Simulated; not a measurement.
Which way does YAs + GaP ⇌ YP + GaAs run?

Plane-wave DFT with scalar-relativistic PAW potentials, cutoff 500 eV, Γ-centred meshes chosen by cell and gap, Gaussian smearing with energies taken to zero width. Every cell was relaxed (cell and atoms) in a run of its own, within the symmetry of its start. Functional: r2SCAN.

Total energies hold large constants for each element; a whole number of eV per atom of each element is taken off below, which cancels in a balanced reaction.

```csv
compound,lowest structure computed,structures tried,V (Å³/atom),gap on mesh (eV),"E (eV per formula unit, common shift removed)"
YAs,Fm-3m,1,24.71,0.00,-13.9598
GaP,F-43m,3,20.25,1.90,-1.4829
YP,Fm-3m,1,22.95,0.00,-14.6554
GaAs,F-43m,3,22.74,0.96,-0.7544
```

Question: Work out the reaction energy at 0 K.

Answer: ΔE = E(YP) + E(GaAs) − E(YAs) − E(GaP) = 0.033 eV, or 3.2 kJ per mole of reaction (8.2 meV/atom). The left side is lower: Y takes As and Ga takes P. The margin is under 15 meV/atom, within the error of the functional, so another functional could turn the sign. All four are computed as solids; where they are solids at ordinary conditions entropy changes little. A lower structure that wasn't tried would shift the value, and mixed crystals may lie lower than either side.

Run times: 4 timed runs behind this (r2SCAN cell relaxation; inputs of 2 atoms) needed 3.3 to 34 s of wall time each, on 1 to 8 threads of Intel Xeon Platinum 8488C (Sapphire Rapids) or Intel Xeon at 2.5 GHz (Skylake/Cascade Lake), where recorded. Some hosts were shared, and the program was a development build.
